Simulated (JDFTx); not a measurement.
TaC under changes of volume

One of the cells (10.985 Å³/atom); the others are scaled copies at fixed shape and fractional positions:

```
CELL_PARAMETERS angstrom
0.00000 2.22300 2.22300
2.22300 0.00000 2.22300
2.22300 2.22300 0.00000
ATOMIC_POSITIONS crystal
Ta 0.00000 0.00000 0.00000
C 0.50000 0.50000 0.50000
```

- Program: JDFTx 1.7.0 (patched build)
- Functional: PBEsol
- Potentials or basis: PseudoDojo-SR-PBEsol-0.4.1-standard with smoothed tails
- Cutoff: 1116 eV
- Density cutoff: 8925 eV
- k mesh: 10 × 10 × 10
- Occupations: fermi-dirac, width 0.05 eV
- Spin: no spin polarisation

| volume (Å³/atom) | energy over the lowest point (meV/atom) | pressure (GPa) |
| --- | --- | --- |
| 10.326 | ? | ? |
| 10.546 | 15.42 | 13.3 |
| 10.766 | 2.59 | 5.4 |
| 10.985 | 0.00 | -1.6 |
| 11.205 | 6.66 | -8.0 |
| 11.425 | 21.64 | -13.8 |
| 11.645 | 44.12 | -19.0 |

Question: What does the run at 10.326 Å³/atom give?

Answer: Energy over the lowest point 39.64 meV/atom; pressure 22.1 GPa.

Worked out: A Birch-Murnaghan fit of order 3 (a polynomial in V^(-2/3)) to the other rows has its minimum at 10.93 Å³/atom with B0 = V·E''(V) = 343 GPa and B' = 4.2. It gives 39.69 meV/atom at 10.326 Å³/atom, against the run's 39.64, and -dE/dV = 22.1 GPa, against 22.1.

Energies are extrapolated to zero smearing.

Time and hardware: 7 timed runs behind this (PBEsol equation of state; inputs of 2 atoms) took 88 to 97 s of wall time each (median 93 s), on one thread of Arm Neoverse N1. Launch command: `jdftx -c 1 -i TaC.in -o TaC.out`. The hosts were shared with other jobs, which can slow a run.
